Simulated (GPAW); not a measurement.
InP:

```
In P
1.0
     4.16811    0.00000    0.00000
    -2.08406    3.60969    0.00000
     0.00000    0.00000    6.83999
In P
2 2
Direct
  0.33333 0.66667 0.00020
  0.66667 0.33333 0.50020
  0.33333 0.66667 0.37480
  0.66667 0.33333 0.87480
```

Measurements of this composition are mostly on another form, of space group No. 216.

| Quantity | Value |
| --- | --- |
| Program | GPAW 26.7.0 |
| Task | relaxation of cell and atoms |
| Functional | PBEsol |
| Dispersion | D3 |
| Potentials or basis | PAW data sets generated in the run's folder for this functional |
| Cutoff | 600 eV |
| Basis | pw |
| k mesh | 5 × 5 × 3 |
| Occupations | fermi-dirac, width 0.05 eV |
| Spin | no spin polarisation |

At the start: pressure -2.2 GPa; volume 25.73 Å³/atom.

**Question.** Where does the relaxation end?

**Answer.** Over 3 steps the energy falls by 5.9 meV/atom and the volume is 24.83 Å³/atom (-3.5 %); space group P6_3mc (No. 186, to 0.05 Å).

Step by step:
```
step  energy change (eV)  largest force (eV/Å)  pressure (GPa)  volume (Å³)
   1              0.0000                0.0061           -2.20       102.91
   2             -0.0050                0.0056           -1.97       102.52
   3             -0.0235                0.0020            0.11        99.32
```

Final structure:
```yaml
crystal:
  lattice:
    - [4.11997, 0.00000, 0.00000]
    - [-2.05999, 3.56800, 0.00000]
    - [0.00000, 0.00000, 6.75654]
  atoms:
    - { symbol: In, position: [0.33333, 0.66667, 0.00032] }
    - { symbol: In, position: [0.66667, 0.33333, 0.50030] }
    - { symbol: P, position: [0.33333, 0.66667, 0.37468] }
    - { symbol: P, position: [0.66667, 0.33333, 0.87470] }
```

Caveat: the real-space grid changes only in steps as the cell moves.

Time and hardware: a run of the PBEsol+D3 cell relaxation behind this (4 atoms in its input) took 52 s (wall time) on one thread of Arm Neoverse V2. The host was shared with other jobs.
